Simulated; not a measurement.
A frame of LiC6 from dynamics at 4200 K, with the forces (eV/Å) computed on a k mesh in the last three columns. Theory: DFT PBE, scalar-relativistic, plane waves, PAW.

Cutoff 420 eV; k points 4×4×4 on the computed 21-atom cell (Γ-centred); Fermi–Dirac smearing, width 0.36 eV; no spin polarisation.

```xyz
21
Lattice="5.838 0.101 -0.115 0.101 5.823 0.264 -0.115 0.264 6.014" Properties=species:S:1:pos:R:3:forces:R:3 pbc="T T T"
Li    2.777    3.965    3.146    0.300    0.260    0.110
Li    4.814    5.403    1.298   -0.610    0.280   -0.440
Li    0.572    1.314    5.950   -0.290   -0.300   -0.320
C     5.764    2.571    2.067   -4.740   -4.250   -0.010
C     5.769    5.673    3.647   -2.340    2.080   -0.580
C     0.463    4.110    2.098   -1.900   -6.990    8.690
C     4.518    5.019    4.205   -3.790    2.740    1.760
C     2.995    2.203    1.941   -5.350   -3.510    6.360
C     4.472    4.073    5.343    1.460   -0.770    0.560
C     4.178    2.673    0.098   -1.950    2.070   -4.560
C     5.210    1.096    2.608    3.930    1.900    0.630
C     0.741    4.429    3.434   -0.580    2.330    1.190
C     1.040    4.523    1.116    2.670    3.730  -10.280
C     4.184    2.389    1.481    9.230    2.520   -0.980
C     1.868    2.573    4.608   -0.420   -0.070   -4.820
C     3.441    0.345    4.128   -1.720    2.380   -2.530
C     2.509    2.421    5.742    2.890   -0.370    4.550
C     2.727    1.546    3.475    0.970    0.050    1.070
C     1.056    3.846    4.634    1.200   -0.860   -0.160
C     0.572    4.857    5.791    1.730   -3.400   -0.310
C     2.051    2.008    0.959   -0.700    0.170    0.080
```

Static pressure -1.1 GPa (no kinetic part), no gap on the mesh.

Counting as bonded all pairs within 1.2 times the summed covalent radii:

```
atom → neighbour mean count mean length (Å) spread (Å)
           C → C        2.67             1.50        0.15
          C → Li        0.72             2.21        0.12
          Li → C        4.33             2.21        0.12
         Li → Li        0.67             2.69        0.00
```

Angles between all pairs of such bonds at an atom (mean ± spread): 110 ± 26° at C, 89 ± 37° at Li.

Cost: 1 run of about 0.43 core-minutes, on AMD EPYC 9R45 (Zen 5) (shared hosts).